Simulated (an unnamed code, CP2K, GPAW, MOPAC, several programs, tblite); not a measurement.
## What each method gives for RuP₂ (Pnnm)

A 6-atom cell of RuP₂ (Pnnm) from a materials database, relaxed with r2SCAN in the unnamed code, was computed with several methods. The symmetry is Pnnm (No. 58, orthorhombic); conventional cell a = 5.117 Å, b = 5.902 Å, c = 2.896 Å, 14.58 Å³ an atom. Around P lie 1 P at 2.24 Å and 3 Ru at 2.36–2.37 Å; around Ru lie 6 P at 2.36–2.37 Å. The values are computed, spin-unpolarised, and not measurements.

Space group Pnnm (No. 58). a = 5.117 Å, b = 5.902 Å, c = 2.896 Å, α = 90.00°, β = 90.00°, γ = 90.00°

| atom | site | symmetry | x | y | z |
| --- | --- | --- | --- | --- | --- |
| P | 4g | ..m | 0.3372 | 0.8735 | 0.5000 |
| Ru | 2a | ..2/m | 0.5000 | 0.5000 | 0.5000 |

Gaps and times are for a single point on this cell; volume and bulk modulus come from each method's own relaxation or energy curve at fixed shape, which is too stiff where a cell has free coordinates or axes. Times are rough, from shared hosts (Arm Neoverse V2), and each method has its own mesh and cell size. A double dagger marks a value from a curve with shape and coordinates held. PM7 (MOPAC): levels, charges or heat of formation failed a check of plausibility, so no values are given. PM7 (MOPAC), GFN1-xTB (tblite), GFN2-xTB (tblite) treat a cluster of cells at its zone centre, which samples few k points: where these miss a band edge, the gap comes out too large for that reason alone. Gaps from k meshes are read at a limited set of points (mesh, symmetry points, PBE's band edges), so each method's own least gap may be somewhat smaller. xTB and the PM methods were fitted mostly to molecules, and can miss a solid's gap by electronvolts. Minimal bases can be far off for gaps. GLLB-SC's gap includes the derivative discontinuity. d marks a direct gap, i an indirect one (no mark: not told apart), a dash a value that wasn't computed or didn't pass its checks.

```json
{"method": "light PBE (260 eV, its own mesh)", "kind": "light plane-wave", "gap (eV)": "0.45 i", "own volume (Å³/atom)": "–", "bulk modulus (GPa)": "–", "atoms computed": "6", "processor time": "1.6 s"}
{"method": "GFN1-xTB (tblite)", "kind": "tight binding", "gap (eV)": "0.32", "own volume (Å³/atom)": "14.57‡", "bulk modulus (GPa)": "172‡", "atoms computed": "72", "processor time": "–"}
{"method": "GFN2-xTB (tblite)", "kind": "tight binding", "gap (eV)": "0.30", "own volume (Å³/atom)": "14.71‡", "bulk modulus (GPa)": "133‡", "atoms computed": "72", "processor time": "–"}
{"method": "PBE", "kind": "semilocal", "gap (eV)": "0.48 i", "own volume (Å³/atom)": "14.71", "bulk modulus (GPa)": "195‡", "atoms computed": "6", "processor time": "11 s"}
{"method": "PBE/SZV (CP2K)", "kind": "small basis", "gap (eV)": "0.23 i", "own volume (Å³/atom)": "–", "bulk modulus (GPa)": "–", "atoms computed": "6", "processor time": "–"}
{"method": "r2SCAN", "kind": "semilocal", "gap (eV)": "0.62 i", "own volume (Å³/atom)": "14.58", "bulk modulus (GPa)": "207‡", "atoms computed": "6", "processor time": "25 s"}
{"method": "PBE/DZVP (CP2K)", "kind": "small basis", "gap (eV)": "0.49 i", "own volume (Å³/atom)": "14.80‡", "bulk modulus (GPa)": "192‡", "atoms computed": "6", "processor time": "–"}
{"method": "GLLB-SC (GPAW)", "kind": "model potential", "gap (eV)": "0.66", "own volume (Å³/atom)": "–", "bulk modulus (GPa)": "–", "atoms computed": "6", "processor time": "–"}
{"method": "PM7 (MOPAC)", "kind": "semi-empirical", "gap (eV)": "–", "own volume (Å³/atom)": "–", "bulk modulus (GPa)": "–", "atoms computed": "72", "processor time": "–"}
```

Against r2SCAN (0.62 eV) the nearest gap at the points sampled is that of GLLB-SC (GPAW) (+0.04 eV) and the farthest that of PBE/SZV (CP2K) (-0.39 eV). r2SCAN is only a yardstick of convenience: semilocal gaps usually lie below measured ones, which GLLB-SC and hybrids aim to mend.

Volumes against r2SCAN's: PBE +0.9 %.

The runs are scalar-relativistic, without spin-orbit coupling.
